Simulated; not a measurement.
LaS:

```
La S
1.0
     0.00000    2.92700    2.92700
     2.92700    0.00000    2.92700
     2.92700    2.92700    0.00000
La S
1 1
Direct
  0.00000 0.00000 0.00000
  0.50000 0.50000 0.50000
```

* Program: an electronic-structure code
* Task: relaxation of cell and atoms
* Functional: B3LYP
* Potentials or basis: built-in PAW
* Cutoff: 420 eV (not typed: the program's choice for these potentials)
* k mesh: 4 × 4 × 4
* Occupations: fermi-dirac, width 0.05 eV
* Spin: no spin polarisation

At the start: volume 25.08 Å³/atom.

Question: How do energy, volume and symmetry change on relaxing?

Answer: It ends after 4 steps and the volume is 26.32 Å³/atom (+5.0 %); space group Fm-3m (No. 225, to 0.05 Å).

The path:
```
step  energy change (eV)  largest force (eV/Å)  volume (Å³)
   1              0.0000                0.0000        50.15
   2             -0.0307                0.0000        52.92
   3             -0.0311                0.0000        52.65
   4             -0.0312                0.0000        52.65
```

Final structure:
```
La S
1.0
     0.00000    2.97473    2.97473
     2.97473    0.00000    2.97473
     2.97473    2.97473    0.00000
La S
1 1
Cartesian
  0.0000 0.0000 0.0000
  2.9747 2.9747 2.9747
```

Caveat: the k mesh is coarse (spacing up to 0.46 Å⁻¹), so the values aren't converged, least of all with exact exchange; the magnetic or orbital state may not be the lowest; the plane-wave basis is chosen anew once the cell has moved, so the energies of steps on either side of that aren't comparable; the PAW data sets come from PBE, with cores solved anew for the run's functional, which leaves a small shift of forces and pressure.

The B3LYP cell relaxation behind this (2 atoms in its input) took 46 s (wall time) on 2 threads of AMD EPYC 7R43 (Zen 3), with a peak memory of 0.76 GiB. Command: `dft run input.yaml --threads 2 --pin off --max-ram 5632MiB --backend cpu --events-out ev --progress --plain --runs-dir out`. The host was shared with other jobs. The program was a development build.
